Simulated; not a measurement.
# Debugging a calculation of Ga$_{2}$AsP

The input below was meant for crystalline Ga$_{2}$AsP, with PBE, plane waves and PAW.

```yaml
crystal:
  lattice:
    - [1.965109438, 1.134556463, 6.4172648725]
    - [-1.965109438, 1.134556463, 6.4172648725]
    - [0.0, -2.2691129261, 6.4172648725]
  atoms:
    - { symbol: Ga, position: [0.0, 0.0, 19.2047] }
    - { symbol: Ga, position: [0.0, 0.0, 9.6739] }
    - { symbol: P, position: [0.0, 0.0, 12.0328] }
    - { symbol: As, position: [0.0, 0.0, 2.4052] }
basis:
  ecutwfc: 420
kpoints:
  mp_grid: { grid: [6, 6, 6] }
hamiltonian:
  xc: pbe
scf:
  occupations: { method: gaussian, width: 0.1 }
  max_iter: 78
output:
  forces: true
  stress: true
  eigenvalues: true
```

Command:

```bash
dft run input.yaml --threads 1 --pin off --max-ram 2560MiB --backend cpu --events-out ev --progress --plain --runs-dir out
```

From the log (HF is the Harris–Foulkes energy, dr2 the density residual in eV):

```text
Pseudopotential: Ga, paw, valence charge 13, recommended cutoff 420 eV (normal)
Pseudopotential: P, paw, valence charge 5, recommended cutoff 420 eV (normal)
Pseudopotential: As, paw, valence charge 15, recommended cutoff 420 eV (normal)
Crystal: 4 atoms, lattice volume = 85.845 Å³
Basis set: ecut = 420 eV, 1701 PW (Γ), FFT grids on a1−a3, a2−a3, a3, exchange–correlation on 54×54×96 points (8 copies of the dense FFT grid, shifted against one another)
Bands: 28, of which v1, the nominal top of the filled ones, is band 23 counted from 1 (22 counted from 0)
Symmetry: 2 space group operations
Space group: Cm (ITA 8), of the structure as read, at distance tolerance 4.4e-5 Å
k-points: 68 of 216 (time reversal used)
Initial density: superposition of atomic densities, corrected by the library's trained network
SCF iter   1: HF=-13163.602875 eV  Δρ=2.30e-1  dr2=2.09e2
SCF iter   2: HF=-13166.001329 eV  Δρ=2.85e-1  dr2=2.76e2
SCF iter   3: HF=-13114.082378 eV  Δρ=6.21e-2  dr2=6.04e0
SCF iter   4: HF=-13113.331540 eV  Δρ=3.08e-2  dr2=2.82e0
   ...
SCF iter   9: HF=-13112.812501 eV  Δρ=8.51e-5  dr2=5.18e-6
SCF iter  10: HF=-13112.812504 eV  Δρ=2.20e-5  dr2=7.30e-7
SCF iter  11: F=-13112.812504 eV  HF=-13112.812504 eV  Δρ=1.04e-5  dr2=7.77e-8
SCF 1 converged in 11 iterations: F = -13112.812504 eV  dr2 = 7.77e-8
SCF converged after 11 iterations
Free energy (F): -13112.812504 eV
E sigma→0 (E₀):  -13112.811213 eV
Entropy (-TS):   -0.002583 eV (-0.646 meV/atom)
Fermi energy:    7.675010 eV
--- Forces (eV/Å), atoms counted from 1 ---
  atom   1  Ga     0.00000000    -7.80489449    22.05376639
  atom   2  Ga     0.00000000    -5.11156927    14.36235193
  atom   3  P      0.00000000    43.31732461  -122.48992630
  atom   4  As     0.00000000   -30.40071284    86.07358651
--- Stress (GPa, compression-positive) ---
        3.255743       0.000000       0.000000
        0.000000      68.681890    -185.745170
        0.000000    -185.745175     521.892512
  P = ⅓ Tr σ = 197.9434 GPa (1979.434 kbar)
```

**Question.** The run finished without an error. What is wrong all the same?

**Answer.** The fault is Cartesian positions typed as fractional ones. The positions, taken modulo the cell, no longer form the crystal. The cure is fractional positions.

Mended input, as a difference (which also takes the mesh and smearing and iteration limit of the reference run):

```diff
 crystal:
   atoms:
-    - { symbol: Ga, position: [0.0, 0.0, 19.2047] }
-    - { symbol: Ga, position: [0.0, 0.0, 9.6739] }
-    - { symbol: P, position: [0.0, 0.0, 12.0328] }
-    - { symbol: As, position: [0.0, 0.0, 2.4052] }
+    - { symbol: Ga, position: [0.9975557, 0.9975557, 0.9975557] }
+    - { symbol: Ga, position: [0.50249104, 0.50249104, 0.50249104] }
+    - { symbol: P, position: [0.62501978, 0.62501978, 0.62501978] }
+    - { symbol: As, position: [0.12493347, 0.12493347, 0.12493347] }
 kpoints:
-  mp_grid: { grid: [6, 6, 6] }
+  mp_grid: { grid: [12, 12, 12] }
 scf:
-  occupations: { method: gaussian, width: 0.1 }
-  max_iter: 78
+  occupations: { method: gaussian, width: 0.02 }
```

The mended run converges, with a pressure of 2.66 GPa, a largest force of 0.038 eV/Å, a gap on the mesh of 1.00 eV. The faulty run's energy lay 16.64 eV per atom higher.

The mended run took 69 s on 1 thread of Arm Neoverse V2, with other jobs on the host, peak memory 0.58 GiB.